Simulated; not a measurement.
The system is MnPt.

```
CELL_PARAMETERS angstrom
2.83000 0.00000 0.00000
0.00000 2.83000 0.00000
0.00000 0.00000 3.66000
ATOMIC_POSITIONS crystal
Pt 0.50000 0.50000 0.50000
Mn 0.00000 0.00000 0.00000
```

* Program: an electronic-structure code
* Task: relaxation of cell and atoms
* Functional: HSE03
* Potentials or basis: built-in PAW
* Cutoff: 420 eV (not typed: the program's choice for these potentials)
* k mesh: 5 × 5 × 4
* Occupations: fermi-dirac, width 0.05 eV
* Spin: collinear spin, ferromagnetic start
* Starting moments: [0.0, 4.0] μB

At the start: volume 14.66 Å³/atom.

Question: Where does the relaxation end?

Answer: It ends after 6 steps and the volume is 15.40 Å³/atom (+5.1 %); space group P4/mmm (No. 123, to 0.05 Å); moment 4.71 μB per cell.

Step by step:
```
step  energy change (eV)  largest force (eV/Å)  volume (Å³)
   1              0.0000                0.0000        29.31
   2             -0.1483                0.0000        31.12
   3             -0.1629                0.0000        30.95
   4             -0.1634                0.0000        30.81
   5             -0.1634                0.0000        30.81
   6             -0.1646                0.0000        30.81
```

Final structure:
```
Pt Mn
1.0
     2.99877    0.00000    0.00000
     0.00000    2.99877    0.00000
     0.00000    0.00000    3.42575
Pt Mn
1 1
Direct
  0.50000 0.50000 0.50000
  0.00000 0.00000 0.00000
```

Caveat: the k mesh is coarse (spacing up to 0.44 Å⁻¹), so the values aren't converged, least of all with exact exchange; the magnetic or orbital state may not be the lowest; the plane-wave basis is chosen anew once the cell has moved, so the energies of steps on either side of that aren't comparable; the PAW data sets come from PBE, with cores solved anew for the run's functional, which leaves a small shift of forces and pressure.

Timing: the HSE03 cell relaxation behind this (2 atoms in its input) needed 97 s of wall time on 2 threads of Arm Neoverse V2, with a peak memory of 0.85 GiB. Command: `dft run input.yaml --threads 2 --pin off --max-ram 5632MiB --backend cpu --events-out ev --progress --plain --runs-dir out`. The host was shared with other jobs. The program was a development build.
